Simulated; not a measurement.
Rb₂S: frozen-core PAW against all-electron methods

```xyz
3
Lattice="0.0000 3.8250 3.8250 3.8250 0.0000 3.8250 3.8250 3.8250 0.0000" Properties=species:S:1:pos:R:3 pbc="T T T"
Rb    1.9125    1.9125    1.9125
Rb    5.7375    5.7375    5.7375
S     0.0000    0.0000    0.0000
```

Atoms are numbered in the order listed.

The cell is COD entry 1010429, as deposited and not checked against the literature; nothing was relaxed. It is an old determination, and later ones may differ.

Methods: DFT, PBE, PAW with the program's default frozen-core files, scalar-relativistic; DFT, PBE, all-electron PAW with datasets made for the crystal, scalar-relativistic; DFT, PBE, all-electron LAPW, scalar-relativistic.

For PAW: a Γ-centred 6×6×6 k mesh, Fermi–Dirac smearing of 0.01 eV, cutoff 420 eV, no spin polarisation. The crystal-made all-electron datasets (AE datasets) take a cutoff of 220 eV at this cell. LAPW targets a basis error of 1 meV/atom. The runs share mesh, smearing and spin set-up. Plane-wave (PAW) pressures include the program's estimate of the Pulay term.

Stress and pressure are positive in compression.

Levels count from the top of the valence band.

```tsv
quantity	PAW	AE datasets	LAPW
pressure (GPa)	1.30	1.30	1.30
band gap (eV)	2.115	2.115	2.115
highest filled level at U (eV)	-0.057	-0.057	-0.057
lowest empty level at U (eV)	3.388	3.389	3.388
highest filled level at W (eV)	-0.008	-0.008	-0.008
lowest empty level at W (eV)	3.395	3.395	3.394
highest filled level at Γ (eV)	-0.433	-0.433	-0.433
lowest empty level at Γ (eV)	2.115	2.115	2.115
```

Time and hardware: 3 timed runs behind this (inputs of 3 atoms) took 11 to 17 s of wall time each, on one thread (processor not recorded). The program was a development build.
